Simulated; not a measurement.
The system is VO2.

```
CELL_PARAMETERS angstrom
6.01500 -1.84650 0.00000
6.01500 1.84650 0.00000
-1.78036 0.00000 6.16820
ATOMIC_POSITIONS crystal
V 0.09800 0.09800 0.70000
V 0.90200 0.90200 0.30000
V 0.19500 0.19500 0.27500
V 0.80500 0.80500 0.72500
O 0.26200 0.26200 0.62700
O 0.73800 0.73800 0.37300
O 0.06600 0.06600 0.40500
O 0.93400 0.93400 0.59500
O 0.13700 0.13700 0.00900
O 0.86300 0.86300 0.99100
O 0.35800 0.35800 0.27100
O 0.64200 0.64200 0.72900
```

Base run:

* Program: an electronic-structure code
* Functional: PBE
* Potentials or basis: built-in PAW
* Cutoff: 420 eV (not typed: the program's choice for these potentials)
* k mesh: 8 × 8 × 5
* Occupations: fermi-dirac, width 0.05 eV
* Spin: collinear spin, ferromagnetic start
* Starting moments: [2.0, 2.0, 2.0, 2.0, 0.0, 0.0, 0.0, 0.0, 0.0, 0.0, 0.0, 0.0] μB

Its results: band gap on the k mesh none (metal or under the smearing width); pressure 4.1 GPa; net moment 4.00 μB per cell; site moments V +0.92, +0.62; O -0.02, -0.06, -0.07, -0.04 μB; largest force 3.123 eV/Å.

The run is repeated on the same cell with these changes: cutoff from 420 eV (not typed: the program's choice for these potentials) to 250 eV. What comes out?

Band gap on the k mesh none (metal or under the smearing width); pressure 0.1 GPa; net moment 4.00 μB per cell; site moments V +0.93, +0.61; O -0.02, -0.06, -0.07, -0.04 μB; largest force 3.332 eV/Å.

Caveats: semilocal functionals often make such compounds metallic where correlation or magnetic order opens a gap, which also shifts bond lengths; forces of over 1 eV/Å show positions far from the minimum, so gaps and moduli don't describe the material at rest; the pressure holds a Pulay correction of +107.1 GPa for the finite cutoff (some runs); the cutoff lies under the one recommended for these potentials (some runs).

Wall-clock times with 12 atoms in the input: PBE single point, 52 s; PBE band structure, 2.8 min. They ran on 2 threads of Arm Neoverse V1. Launch command: `dft run input.yaml --threads 2 --pin off --max-ram 5120MiB --backend cpu --events-out ev --progress --plain --runs-dir out`. The times give a sense of scale, and aren't a controlled comparison. The hosts were shared with other jobs. The program was a development build.
